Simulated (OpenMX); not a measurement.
AlBW: single point with PBE

Crystal: AlBW.

```
CELL_PARAMETERS angstrom
1.60298 -6.95870 0.00000
1.60298 6.95870 0.00000
0.00000 0.00000 3.10445
ATOMIC_POSITIONS crystal
W 0.91777 0.09257 0.24981
W 0.09483 0.91701 0.73923
Al 0.30938 0.70494 0.75921
Al 0.69693 0.30310 0.24769
B 0.45087 0.52257 0.75771
B 0.52258 0.45935 0.26779
```

The cell comes from a database or a generator and needn't be the stable form of this composition.

The cell isn't the ideal one: atoms moved at random, drawn with an rms of 0.05 Å.

```
Program             : OpenMX 3.8.5
Task                : single point
Functional          : PBE
Potentials or basis : OpenMX 2013 PBE set, W7.0-s3p2d2f1, Al7.0-s2p2d1, B7.0-s2p2d1, grid cutoff 400 Ry
k mesh              : 9 × 9 × 9
Occupations         : fermi-dirac, width 0.05 eV
Spin                : no spin polarisation
Mixing scheme       : rmm-diisk
SCF threshold       : 1e-08 Ha
Solver              : band
Max SCF cycles      : 100
```

```yaml
Pressure: 7.7 GPa
Largest_force: 1.409 eV/Å
Band_gap_on_the_k_mesh: none (metal or under the smearing width)
```

Forces on the atoms (eV/Å):
```
W   -0.542  1.294  0.139
W   -0.520 -0.498  0.865
Al  -0.136  0.584 -0.270
Al   0.156 -0.534  0.048
B    0.557 -0.302  0.064
B    0.484 -0.477 -0.852
```

Levels at points of the mesh, in eV from the Fermi level:
| k point | band 16 | band 17 | band 18 | band 19 | band 20 | band 21 |
| --- | --- | --- | --- | --- | --- | --- |
| (0.00, 0.00, 0.00) | -0.58 | -0.05 | 0.26 | 0.94 | 1.18 | 1.98 |

Run time: 8.7 min on 1 thread of Arm Neoverse V1, on a shared host, peak memory 1 GiB.

Caveat: the basis of atomic orbitals isn't converged, which shifts pressures, moduli and gaps. The run has no spin-orbit coupling, so splittings on W are missing.
